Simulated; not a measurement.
**RbAu: the effect of functional**

The system is RbAu.

```xyz
2
Lattice="4.0705 0.0000 0.0000 0.0000 4.0705 0.0000 0.0000 0.0000 4.0705" Properties=species:S:1:pos:R:3 pbc="T T T"
Au    0.0000    0.0000    0.0000
Rb    2.0352    2.0352    2.0352
```

The cell isn't the ideal one: volume scaled by 0.98.

Alike in all runs:

- Program: an electronic-structure code
- Task: single point
- Potentials or basis: all-electron LAPW, scalar-relativistic
- Cutoff: 133 eV (chosen from the basis error)
- Basis error allowed: 0.001 eV/atom
- k mesh: 7 × 7 × 7
- Occupations: fermi-dirac, width 0.05 eV
- Spin: no spin polarisation

```tsv
functional	gap on the mesh (eV)	pressure (GPa)
LDA	1.02	-2.1
PBEsol	1.03	-0.5
r2SCAN	?	?
```

Question: What does the run with functional r2SCAN give?

Answer: gap on the mesh 1.35 eV; pressure 0.3 GPa.

Caveats: spin-orbit coupling is left out, which moves the levels of the heavy elements; an odd mesh through Γ misses points on the zone boundary, where band edges often lie.

Wall-clock times with 2 atoms in the input: LDA single point, 8.1 s; PBEsol single point, 9.5 s; r2SCAN single point, 14 s. They ran on one thread of Intel Xeon at 2.7 GHz. Each time covers all that its run computed. The hosts were shared with other jobs. The program was a development build.
